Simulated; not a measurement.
Crystal: MnPt.

```xyz
2
Lattice="2.8300 0.0000 0.0000 0.0000 2.8300 0.0000 0.0000 0.0000 3.6600" Properties=species:S:1:pos:R:3 pbc="T T T"
Pt    1.4150    1.4150    1.8300
Mn    0.0000    0.0000    0.0000
```

```yaml
Program: an electronic-structure code
Task: relaxation of cell and atoms
Functional: revPBE
Potentials_or_basis: all-electron LAPW, scalar-relativistic
Basis_error_allowed: 0.001 eV/atom
k_mesh: 9 × 9 × 7
Occupations: fermi-dirac, width 0.05 eV
Spin: collinear spin, ferromagnetic start
Starting_moments: "[0.0, 4.0] μB"
```

At the start: volume 14.66 Å³/atom.

Task: How do energy, volume and symmetry change on relaxing?

Result: Over 6 steps the energy falls by 41.8 meV/atom and the volume is 15.44 Å³/atom (+5.4 %); space group P4/mmm (No. 123, to 0.05 Å); moment 4.46 μB per cell.

The path:
```csv
step,energy change (eV),largest force (eV/Å),volume (Å³)
1,0.0000,0.0000,29.31
2,-0.0615,0.0000,31.55
3,-0.0801,0.0000,31.15
4,-0.0832,0.0000,30.85
5,-0.0835,0.0000,30.89
6,-0.0836,0.0000,30.89
```

Final structure:
```yaml
crystal:
  lattice:
    - [2.97867, 0.00000, 0.00000]
    - [0.00000, 2.97867, 0.00000]
    - [0.00000, 0.00000, 3.48124]
  atoms:
    - { symbol: Pt, position: [0.50000, 0.50000, 0.50000] }
    - { symbol: Mn, position: [0.00000, 0.00000, 0.00000] }
```

A run of the revPBE cell relaxation behind this (2 atoms in its input) took 2.4 min of wall time on 2 threads of Arm Neoverse V1, with a peak memory of 0.62 GiB. Command: `dft run input.yaml --threads 2 --pin off --max-ram 6144MiB --backend cpu --events-out ev --progress --plain --runs-dir out`. The host was shared with other jobs. The program was a development build.
